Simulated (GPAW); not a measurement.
Set up this calculation in GPAW 26.7.0, as an ASE script.

```
Task                : equation of state
Functional          : LDA
Potentials or basis : the program's PAW data sets (release 1.2.1) made for this functional
Cutoff              : 800 eV
Basis               : pw
k mesh              : 7 × 7 × 2
Occupations         : fermi-dirac, width 0.05 eV
Spin                : no spin polarisation
Maxiter             : 150
Eos scales          : [0.94, 0.96, 0.98, 1.0, 1.02, 1.04, 1.06]
```

The system is Ti2GeC.

```
CELL_PARAMETERS angstrom
3.08729 0.00000 0.00000
-1.54365 2.67367 0.00000
0.00000 0.00000 12.91561
ATOMIC_POSITIONS crystal
Ge 0.33333 0.66667 0.75000
Ge 0.66667 0.33333 0.25000
Ti 0.66667 0.33333 0.91066
Ti 0.33333 0.66667 0.08934
Ti 0.33333 0.66667 0.41066
Ti 0.66667 0.33333 0.58934
C 0.00000 0.00000 0.00000
C 0.00000 0.00000 0.50000
```

The cell is a database's computed one.

These files were run (other wordings do the same):

run.py

```python
from ase import Atoms
from ase.eos import EquationOfState
from ase.io import Trajectory
from ase.units import GPa
from gpaw import GPAW, PW

atoms = Atoms(['Ge', 'Ge', 'Ti', 'Ti', 'Ti', 'Ti', 'C', 'C'],
              cell=[[3.0872933698, 0.0, 0.0],
                    [-1.5436466849, 2.6736744872, 0.0],
                    [0.0, 0.0, 12.91561085]],
              scaled_positions=[[0.3333333333, 0.6666666667, 0.75],
                                [0.6666666667, 0.3333333333, 0.25],
                                [0.6666666667, 0.3333333333, 0.91065908],
                                [0.3333333333, 0.6666666667, 0.08934092],
                                [0.3333333333, 0.6666666667, 0.41065908],
                                [0.6666666667, 0.3333333333, 0.58934092],
                                [0.0, 0.0, 0.0],
                                [0.0, 0.0, 0.5]],
              pbc=True)

traj = Trajectory('eos.traj', 'w')
volumes, energies = [], []
for x in [0.94, 0.96, 0.98, 1.0, 1.02, 1.04, 1.06]:
    a = atoms.copy()
    a.set_cell(atoms.cell * x**(1 / 3), scale_atoms=True)
    calc = GPAW(mode=PW(800),
                xc='LDA',
                kpts={'size': (7, 7, 2), 'gamma': True},
                occupations={'name': 'fermi-dirac', 'width': 0.05},
                nbands=58,
                convergence={'density': 1e-05, 'energy': 1e-05},
                maxiter=150,
                txt=f'eos-{x:.2f}.txt')
    a.calc = calc
    energies.append(a.get_potential_energy(force_consistent=True))
    volumes.append(a.get_volume())
    p = -a.get_stress()[:3].mean() / GPa
    calc.write(f'eos-{x:.2f}.gpw')
    traj.write(a)
    print(f'{x:.2f} {volumes[-1]:10.4f} A^3 {energies[-1]:14.6f} eV {p:9.3f} GPa', flush=True)

v0, e0, B = EquationOfState(volumes, energies, eos='birchmurnaghan').fit()
print(f'V0 = {v0:.4f} A^3, E0 = {e0:.6f} eV, B0 = {B / GPa:.2f} GPa')
```

Potentials or basis: the program's PAW data sets (release 1.2.1) made for this functional, pw.

Run with:

```console
$ OMP_NUM_THREADS=1 python run.py
```

It gave:

- Equilibrium volume: 12.76 Å³/atom
- Bulk modulus at fixed shape and positions: 196 GPa
- Pressure derivative of the bulk modulus: 4.2

Caveat: the cell was scaled at fixed shape and fractional positions, which overstates the stiffness of a crystal with free parameters, most of all of layers and chains.

Run time: 11 min on 1 thread of AMD EPYC 7R43 64-Core Processor (Zen 3), with other jobs on the host, peak memory 0.69 GiB.
